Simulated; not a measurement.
**Lattice dynamics at Γ of Al2O3 (Cmc2_1)**

Perturbation theory with PBEsol on the PBEsol cell, ground state and force constants on a 6×6×6 mesh. No spin polarisation and no zero-point or thermal motion.

The symmetry is Cmc2_1 (No. 36, orthorhombic); a = 9.705 Å, b = 5.531 Å, c = 4.941 Å in the conventional setting, 13.26 Å³ an atom. Around Al lie 4 O at 1.69–1.81 Å; around O lie 2 Al at 1.69 Å; around O lie 3 Al at 1.79–1.81 Å.

```yaml
crystal:
  lattice:
    - [4.85233, -2.76572, 0.00000]
    - [4.85233, 2.76572, 0.00000]
    - [0.00000, 0.00000, 4.94112]
  atoms:
    - { symbol: Al, position: [0.99253, 0.67180, 0.93126] }
    - { symbol: Al, position: [0.32820, 0.00747, 0.93126] }
    - { symbol: Al, position: [0.67180, 0.99253, 0.43126] }
    - { symbol: Al, position: [0.00747, 0.32820, 0.43126] }
    - { symbol: O, position: [0.78143, 0.21857, 0.49106] }
    - { symbol: O, position: [0.89837, 0.65879, 0.58708] }
    - { symbol: O, position: [0.34121, 0.10163, 0.58708] }
    - { symbol: O, position: [0.65879, 0.89837, 0.08708] }
    - { symbol: O, position: [0.10163, 0.34121, 0.08708] }
    - { symbol: O, position: [0.21857, 0.78143, 0.99106] }
```

Optical modes without the longitudinal term:
```csv
ω (cm⁻¹),degeneracy,"IR intensity, summed over the level ((D/Å)²/amu)"
153,1,0.80
160,1,0.61
162,1,0.51
199,1,0.00
240,1,1.49
256,1,5.45
309,1,7.01
310,1,0.00
316,1,0.70
348,1,0.00
378,1,1.93
390,1,6.06
470,1,0.00
522,1,0.14
573,1,0.61
596,1,0.29
651,1,24.10
684,1,3.53
684,1,4.57
686,1,38.51
700,1,0.00
717,1,14.56
751,1,0.00
753,1,13.02
767,1,0.03
1025,1,31.26
1025,1,0.00
```

All optical modes at Γ are real, from 153 to 1025 cm⁻¹ without the longitudinal term; this says nothing of other wave vectors. With the long-range field the highest mode reaches 1135 cm⁻¹. Of the real levels 20 are infrared active, the strongest at 686 cm⁻¹.

The electronic dielectric tensor ε∞ is 2.58, 2.55 and 2.64 along x, y and z. With the ions relaxed, ε⁰ is 4.3, 6.1 and 6.4 along x, y and z. Born charges, averaged over directions: Al +2.61, O -1.78 to -1.66 e.

Wall time of the runs: PBE band structure (10 atoms), 13 s; PBEsol relaxation (10 atoms), 44 s; PBE relaxation (10 atoms), 46 s; PBEsol phonon run, 4.1 min. They ran on 4 threads of Arm Neoverse V1. Launch command: `dft run input.yaml --threads 4 --pin off --max-ram 6451MiB --backend cpu --events-out ev --progress --plain --runs-dir out`. This isn't a like-for-like benchmark. The hosts were shared, so the times are rough. The program was a development build.
